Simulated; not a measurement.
# Structure relaxation of CdTe

Method: DFT r2SCAN, scalar-relativistic, plane waves, PAW.

The start is a database structure of CdTe, space group P3_121 (No. 152).

Input of the last, converged step (default PAW datasets):

```yaml
crystal:
  lattice:
    - [4.6246684451, 0.0, 0.0]
    - [-2.3123342226, 4.0050803575, 0.0]
    - [0.0, 0.0, 10.499976]
  atoms:
    - { symbol: Cd, position: [0.0, 0.493627, 0.66666667] }
    - { symbol: Cd, position: [0.506373, 0.506373, 0.0] }
    - { symbol: Cd, position: [0.493627, 0.0, 0.33333333] }
    - { symbol: Te, position: [0.0, 0.497123, 0.16666667] }
    - { symbol: Te, position: [0.502877, 0.502877, 0.5] }
    - { symbol: Te, position: [0.497123, 0.0, 0.83333333] }
basis:
  ecutwfc: 500
kpoints:
  mp_grid: { grid: [12, 12, 4] }
hamiltonian:
  xc: r2scan
scf:
  occupations: { method: gaussian, width: 0.02 }
output:
  forces: true
  stress: true
  eigenvalues: true
relax:
  adjacent_minimum: "off"
  f_tol: 0.01
  max_steps: 80
  cell: { stress_tol: 0.05 }
```

Launched as:

```bash
dft run input.yaml --threads 1 --pin off --max-ram 3072MiB --backend cpu --events-out ev --progress --plain --runs-dir out
```

Time: 18 min on 1 thread of Arm Neoverse V2 (shared host), peak memory 1.2 GiB.

End of the output:

```
SCF converged after 4 iterations
Free energy (F): -45791.840319 eV
Harris-Foulkes:  -45791.840319 eV  (|F-HF|=1.46e-11)
Internal energy: -45791.840319 eV  (E = F + TS)
E sigma→0 (E₀):  -45791.840319 eV
Fermi energy:    8.761241 eV
--- Per-component energies (eV) ---
  E_band       = -2369.240831
  E_kinetic    = 2056.251493
  E_local      = -15033.492400  (includes V_loc(G=0)·N_el)
  E_nonlocal   = -826.936389
  E_hartree    = 7647.450843
  E_xc         = -849.810667
  E_vxc        = -1071.478347  (∫ρ·V_xc dr)
  E_paw        = -26379.149222  (= ΣΔE_a)
  E_vpaw       = -2860.784943  (= ΣTr[D̂ρ^β])
  E_aug_tail   = -0.000094  (compensation charges beyond the density's cutoff)
  E_vtau       = 72.298532  (kinetic-family band-sum trace: ∫τ·v_τ [+ j·A + Jᵃ·Aᵃ] dr)
  E_ewald      = -12405.314139
  E_core_change = -0.839746  (= ΣΔE_core)
  E_smearing   =  0.000000  (= −TS)
  E_closure    =  0.000000  (closes the sum)
  Σ components = -45791.840319   (vs F -45791.840319, Δ=0.00e0)
--- Forces (eV/Å), atoms counted from 1 ---
  atom   1  Cd    -0.00207059     0.00358637     0.00000000
  atom   2  Cd    -0.00207059    -0.00358637     0.00000000
  atom   3  Cd     0.00414119     0.00000000     0.00000000
  atom   4  Te     0.00057424    -0.00099461     0.00000000
  atom   5  Te     0.00057424     0.00099461     0.00000000
  atom   6  Te    -0.00114847     0.00000000     0.00000000
  max |Σ_I F_I| component: 3.12e-17 eV/Å
--- Stress (GPa, compression-positive) ---
       -0.002923       0.000000       0.000000
        0.000000      -0.002923       0.000000
        0.000000       0.000000      -0.002190
  P = ⅓ Tr σ = -0.0027 GPa (-0.027 kbar)
--- Relaxed structure (4 steps of the walk, 4 accepted, 2 SCFs on fresh bases) ---
  F+E_penalty+E_count = -45791.84031888 eV   max|allowed force component| = 4.141e-3 eV/Å   (the final SCF, on the basis selected at the relaxed cell)
  cell:  # Å, volume = 188.6350 Å³
    - [4.561100, 0.000000, 0.000000]
    - [-2.280550, 3.950029, 0.000000]
    - [0.000000, 0.000000, 10.470137]
  atoms:
    - { symbol: Cd, position: [0.000000, 0.494787, 0.666667] }
    - { symbol: Cd, position: [0.505213, 0.505213, 0.000000] }
    - { symbol: Cd, position: [0.494787, 0.000000, 0.333333] }
    - { symbol: Te, position: [0.000000, 0.497825, 0.166667] }
    - { symbol: Te, position: [0.502175, 0.502175, 0.500000] }
    - { symbol: Te, position: [0.497825, 0.000000, 0.833333] }
```

Total energies depend on the potentials used, so only differences within one code and one set of settings carry meaning.

The result has space group P3_121 (No. 152). Around Cd lie 4 Te at 2.87–2.88 Å; around Te lie 4 Cd at 2.87–2.88 Å.

Against the elements it lies at -0.472 eV/atom. Formation energies are uncorrected and refer to the elements' standard structures at the same level.

Spin–orbit coupling is left out.

Symmetry constrained the relaxation, so the result can be a saddle point.